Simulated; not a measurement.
Crystal: Cu3Pt.

```xyz
4
Lattice="3.7100 0.0000 0.0000 0.0000 3.7100 0.0000 0.0000 0.0000 3.7100" Properties=species:S:1:pos:R:3 pbc="T T T"
Pt    0.0000    0.0000    0.0000
Cu    1.8550    1.8550    0.0000
Cu    1.8550    0.0000    1.8550
Cu    0.0000    1.8550    1.8550
```

```yaml
Program: an electronic-structure code
Task: single point
Functional: PBEsol
Potentials_or_basis: built-in PAW
Cutoff: "420 eV (not typed: the program's choice for these potentials)"
k_mesh: 7 × 7 × 7
Occupations: fermi-dirac, width 0.05 eV
Spin: no spin polarisation
```

On this cell: pressure -6.1 GPa; largest force zero by symmetry; band gap on the k mesh none (metal or under the smearing width).

The same run follows on a disturbed copy (atoms moved at random, drawn with an rms of 0.05 Å):

```xyz
4
Lattice="3.7100 0.0000 0.0000 0.0000 3.7100 0.0000 0.0000 0.0000 3.7100" Properties=species:S:1:pos:R:3 pbc="T T T"
Pt    0.0323   -0.0231   -0.0283
Cu    1.8665    1.8710    0.0204
Cu    1.8081    0.0221    1.8690
Cu    0.0403    1.8733    1.9442
```

Q: What does the disturbed cell give?

A: The energy (extrapolated to zero smearing) moves by +20.4 meV/atom; pressure -5.0 GPa; largest force 1.101 eV/Å; band gap on the k mesh none (metal or under the smearing width).

Forces on the atoms (eV/Å):
```
Pt  -0.533  0.440  0.857
Cu   0.197 -0.192  0.148
Cu   0.603 -0.018 -0.242
Cu  -0.268 -0.230 -0.764
```

Stress tensor (GPa, compression positive):
```
-5.33 -0.07 -0.32
-0.07 -4.77  0.51
-0.32  0.51 -4.94
```

Caveats: the PAW data sets come from PBE, with cores solved anew for the run's functional, which leaves a small shift of forces and pressure.

Time and hardware: of two timed runs behind this (PBEsol single point; inputs of 4 atoms), the shorter took 2.1 s of wall time and the longer 29 s, on one thread of Intel Xeon at 2.3 GHz. Launch command: `dft run input.yaml --threads 1 --pin off --max-ram 3584MiB --backend cpu --events-out ev --progress --plain --runs-dir out`. The hosts were shared, so the times are rough. The program was a development build.
